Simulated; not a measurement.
Crystal: Te2W.

```xyz
12
Lattice="3.4960 0.0000 0.0000 0.0000 6.2820 0.0000 0.0000 0.0000 14.0700" Properties=species:S:1:pos:R:3 pbc="T T T"
W     0.0000    5.6569    7.0350
W     1.7480    0.6251    0.0000
W     1.7480    3.4011    7.2446
W     0.0000    2.8809    0.2096
Te    1.7480    5.0269    5.0652
Te    0.0000    1.2551   12.1002
Te    0.0000    5.3504    1.5575
Te    1.7480    0.9316    8.5925
Te    1.7480    2.2358    2.1823
Te    0.0000    4.0462    9.2173
Te    0.0000    1.8475    5.6772
Te    1.7480    4.4345   12.7122
```

Base run:

* Program: an electronic-structure code
* Functional: PBE
* Potentials or basis: built-in PAW
* Cutoff: 420 eV (not typed: the program's choice for these potentials)
* k mesh: 8 × 5 × 2
* Occupations: gaussian, width 0.014 eV
* Spin: no spin polarisation

Its results: pressure 2.5 GPa; largest force 0.218 eV/Å.

Q: The run is repeated on the same cell with these changes: functional from PBE to r2SCAN; cutoff from 420 eV (not typed: the program's choice for these potentials) to 500 eV (not typed: the program's choice for these potentials); occupations from gaussian, width 0.014 eV to fermi-dirac, width 0.05 eV. What comes out?

A: Pressure 1.5 GPa; largest force 0.251 eV/Å.

Caveats: this functional lacks dispersion, which binds the layers, so the pressure and a relaxed spacing across them are unreliable (some runs); the PAW data sets come from PBE, with cores solved anew for the run's functional, which leaves a small shift of forces and pressure (some runs).

Wall times with 12 atoms in the input: PBE single point, 26 s; r2SCAN band structure, 6.5 min. They ran on 4 threads of Arm Neoverse V1. Launch command: `dft run input.yaml --threads 4 --pin off --max-ram 11264MiB --backend cpu --events-out ev --progress --plain --runs-dir out`. Each time covers all that its run computed. The hosts were shared, and the program was a development build.
